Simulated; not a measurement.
GaP, DFT, PBEsol, all-electron LAPW, scalar-relativistic, run on 1 thread of Arm Neoverse V1 on a shared host.

The cell is COD entry 9008846, as deposited and not checked against the literature; nothing was relaxed. The listed cell was then made from it by scaling, straining or moving an atom.

Command: `dft run input.yaml --threads 1 --pin off --max-ram 3072MiB --backend cpu --events-out ev --progress --plain --runs-dir out`

```yaml
crystal:
  lattice:
    - [-0.0272525, 2.71162375, 2.71162375]
    - [2.71162375, -0.0272525, 2.71162375]
    - [2.71162375, 2.71162375, -0.0272525]
  atoms:
    - { symbol: Ga, position: [0.0, 0.0, 0.0] }
    - { symbol: P, position: [0.75, 0.75, 0.75] }
kpoints:
  mp_grid: { grid: [12, 12, 12] }
  band_path:
    path:
      - [0.0, 0.0, 0.0]
      - [0.5, 0.5, 0.5]
      - [0.2525443832, 0.5, 0.7474556168]
      - [-0.2525443832, 0.2525443832, 0.5]
      - [0.0, 0.0, 0.5]
      - [0.0, 0.0, 0.0]
      - [-0.3762721916, 0.0, 0.3762721916]
      - [0.0, 0.3762721916, 0.6237278084]
      - [0.0, 0.5, 0.5]
    npoints: 5
scf:
  occupations: { method: fermi_dirac, width: 0.08 }
hamiltonian:
  xc: pbesol
  pseudopotentials: { kind: all_electron, lapw: { basis_error: 0.0005 } }
output:
  forces: true
  stress: true
  eigenvalues: true
```

Task: How large is the problem that the program sets up?

Result: 189 irreducible k-points, 531 plane waves at Γ, 21 bands.

Task: About how long does it take, and how much memory does it use?

Result: 75 s of wall time for 7 SCF iterations, with a peak of 0.57 GiB. Times on shared machines scatter by tens of per cent.
